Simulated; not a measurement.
# ZnIn2S4: a ladder of calculations

Cell of run 1: a computed structure from the Materials Project (it need not be an observed phase), atoms as given.

```cif
data_ZnIn2S4
_symmetry_space_group_name_H-M 'P-3m1'
_symmetry_Int_Tables_number 164
_cell_length_a 3.9236
_cell_length_b 3.9236
_cell_length_c 26.6088
_cell_angle_alpha 90.000
_cell_angle_beta 90.000
_cell_angle_gamma 120.000
loop_
_atom_site_label
_atom_site_type_symbol
_atom_site_symmetry_multiplicity
_atom_site_Wyckoff_symbol
_atom_site_fract_x
_atom_site_fract_y
_atom_site_fract_z
Zn Zn 2 d 0.3333 0.6667 0.5784
In3 In 2 d 0.3333 0.6667 0.1061
In5 In 2 c 0.0000 0.0000 0.7424
S7 S 2 d 0.6667 0.3333 0.5718
S8 S 2 d 0.3333 0.6667 0.1967
S9 S 2 d 0.6667 0.3333 0.0633
S12 S 2 d 0.6667 0.3333 0.3031
```

One atom of each set is listed.

All runs are DFT with the program (plane waves and PAW, scalar-relativistic unless spin–orbit coupling is named, Γ-centred meshes, Fermi–Dirac smearing where given) in this cell.

Run 1: PBE, atoms as given; 420 eV, 10×10×2 k-points, smearing 0.05 eV.
Run 2: r2SCAN, atoms as given; 500 eV, 10×10×2 k-points, smearing 0.05 eV.
Run 3: PBE, atoms as given; 350 eV, 10×10×2 k-points, smearing 0.05 eV; this cutoff lies below the one recommended for these PAW files.

```csv
run,Zn V_zz (η),In3 V_zz (η),S7 V_zz (η),S8 V_zz (η),S9 V_zz (η)
1,11.71 (0.00),-9.45 (0.00),-10.71 (0.00),12.03 (0.00),-5.93 (0.00)
2,12.13 (0.00),-9.76 (0.00),-9.90 (0.00),11.70 (0.00),-5.62 (0.00)
3,?,?,?,?,?
```

V_zz in 10²¹ V/m²; 5 of the 7 sets of like atoms are followed.

(1) Estimate the row of run 3.

## Answers

(1) Zn: 11.73 (0.00); In3: -9.44 (0.00); S7: -10.72 (0.00); S8: 12.03 (0.00); S9: -5.93 (0.00). It lies nearest to run 1, from whose tensors on these sites it differs by 0.01 at most (largest principal value of the difference). Taken one at a time, the functional (r2SCAN with its higher cutoff) moves the tensors on these sites by up to 0.81 (largest principal value of the change, on S7), the cutoff by 0.01.

Without spin–orbit coupling (the program notes it for In) the gradients can shift by some per cent, and by up to a factor of two, as the program warns. Semilocal functionals make gaps too small and can close them, so the real compound need not be a metal. With these PAW files V_zz is typically within 2 to 3 % of all-electron values, but misses above 10 % occur on Zn. In runs 1, 2, 3 there is no gap above 0.1 eV, so the gradients can move by 10 % or more with the k-mesh.

Timing: 3 timed runs behind this (inputs of 14 atoms) needed 59 s to 2.4 min of wall time each, on one thread of Arm Neoverse V2. Launch command: `dft run input.yaml --threads 1 --pin off --max-ram 2560MiB --backend cpu --events-out ev --progress --plain --runs-dir out`. The hosts were shared, so the times are rough. The program was a development build.
